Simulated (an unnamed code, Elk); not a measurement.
**Na2S: functional and spin–orbit coupling in an all-electron code**

```xyz
3
Lattice="0.0000 3.2630 3.2630 3.2630 0.0000 3.2630 3.2630 3.2630 0.0000" Properties=species:S:1:pos:R:3 pbc="T T T"
Na    1.6315    1.6315    1.6315
Na    4.8945    4.8945    4.8945
S     0.0000    0.0000    0.0000
```

Atoms are numbered in the order listed.

Conventional cell: a = 6.526 Å, b = 6.526 Å, c = 6.526 Å, α = 90.00°, β = 90.00°, γ = 90.00°. Na (atom 1) has 4 S at 2.83 Å as nearest neighbours. S (atom 3) is surrounded by 8 Na at 2.83 Å.

The cell is COD entry 1011374, as deposited and not checked against the literature; nothing was relaxed.

All numbers below come from Elk 11.2.3 with local patches, DFT, PBE, all-electron APW+lo, Dirac cores, scalar-relativistic bands.

Numerical set-up: a Γ-centred 7×7×7 k mesh, Fermi–Dirac smearing of 0.0272 eV, R·Kmax = 8 on the mean sphere radius, lmax = 10, no spin polarisation; Elk's stock basis has no local orbital for empty d or f shells, so empty levels can lie too high; the unnamed code's LAPW agrees with Elk's plain run of this crystal within 0.15 eV in the gap (where the two part, Elk's levels and gaps are left out).

Sphere radii are held at Na 2.20, S 2.20 bohr in all runs.

```
                      run  gap on the k mesh (eV)  sphere charge Na1 (e)  sphere charge S3 (e)
               base (PBE)                    2.52                 10.066                14.533
   spin-orbit coupling on                    2.49                 10.066                14.533
TB-mBJ exchange potential                       ?                 10.043                     ?
```

Task: Fill in "gap on the k mesh (eV)" for the row "TB-mBJ exchange potential".

Result: 4.79.

Task: Fill in "sphere charge S3 (e)" for the row "TB-mBJ exchange potential".

Result: 14.711.

TB-mBJ is a potential without an energy functional, made for band gaps.

Wall times with 3 atoms in the input: unnamed code, 4.5 s on one thread (processor not recorded). Some hosts were shared with other jobs. The unnamed code was a development build.
